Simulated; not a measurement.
Ta: the effect of functional

Crystal: Ta.

```
Ta
1.0
     2.91958    0.00000    0.00000
    -1.45979    2.52843    0.00000
     0.00000    0.00000    5.20049
Ta
2
Direct
  0.33333 0.66667 0.25000
  0.66667 0.33333 0.75000
```

This isn't the form of Ta at room conditions, which is bcc.

The cell isn't the ideal one: volume scaled by 1.02.

Alike in all runs:

```yaml
Program: an electronic-structure code
Task: single point
Potentials_or_basis: all-electron LAPW, scalar-relativistic
Cutoff: 248 eV (chosen from the basis error)
Basis_error_allowed: 0.001 eV/atom
k_mesh: 11 × 11 × 5
Occupations: fermi-dirac, width 0.05 eV
Spin: no spin polarisation
```

```csv
functional,pressure (GPa)
LDA,?
PBEsol,-10.6
r2SCAN,-7.1
```

Problem. What does the run with functional LDA give?

Solution. Pressure -15.1 GPa.

Cost: 3 timed runs behind this (inputs of 2 atoms) took 85 s to 2 min of wall time each, on one thread of Intel Xeon at 2.5 GHz (Skylake/Cascade Lake). The hosts were shared, so the times are rough. The program was a development build.
